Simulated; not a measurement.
Te2Au:

```xyz
3
Lattice="3.5974 -2.2073 0.0000 3.5974 2.2073 0.0000 -0.0034 0.0000 5.0703" Properties=species:S:1:pos:R:3 pbc="T T T"
Au    0.0000    0.0000    0.0000
Te    2.2326    0.0000    3.6084
Te    4.9587    0.0000    1.4619
```

- Program: an electronic-structure code
- Task: single point
- Functional: PBE
- Potentials or basis: all-electron LAPW, scalar-relativistic
- Cutoff: 289 eV (chosen from the basis error)
- Basis error allowed: 0.001 eV/atom
- k mesh: 7 × 7 × 5
- Occupations: fermi-dirac, width 0.05 eV
- Spin: no spin polarisation

On this cell: pressure 1.4 GPa; largest force 0.265 eV/Å; band gap on the k mesh none (metal or under the smearing width).

The same run follows on a disturbed copy (atoms moved at random, drawn with an rms of 0.05 Å):

```
CELL_PARAMETERS angstrom
3.59735 -2.20730 0.00000
3.59735 2.20730 0.00000
-0.00336 0.00000 5.07030
ATOMIC_POSITIONS crystal
Au 0.00752 0.00842 0.00588
Te 0.30793 0.31221 0.71215
Te 0.68630 0.69557 0.28575
```

**Question.** What does the disturbed cell give?

**Answer.** The energy (extrapolated to zero smearing) moves by +5.7 meV/atom; pressure 1.8 GPa; largest force 0.495 eV/Å; band gap on the k mesh none (metal or under the smearing width).

Forces on the atoms (eV/Å):
```
Au  -0.372  0.047  0.001
Te   0.398 -0.016 -0.294
Te  -0.026 -0.031  0.293
```

Stress tensor (GPa, compression positive):
```
 3.82  0.02 -1.49
 0.02 -0.54 -0.05
-1.49 -0.05  1.98
```

Of two timed runs behind this (PBE single point; inputs of 3 atoms), the shorter needed 45 s of wall time and the longer 2.6 min, on 2 threads of Arm Neoverse V1. Launch command: `dft run input.yaml --threads 2 --pin off --max-ram 6144MiB --backend cpu --events-out ev --progress --plain --runs-dir out`. The hosts were shared, and the program was a development build.
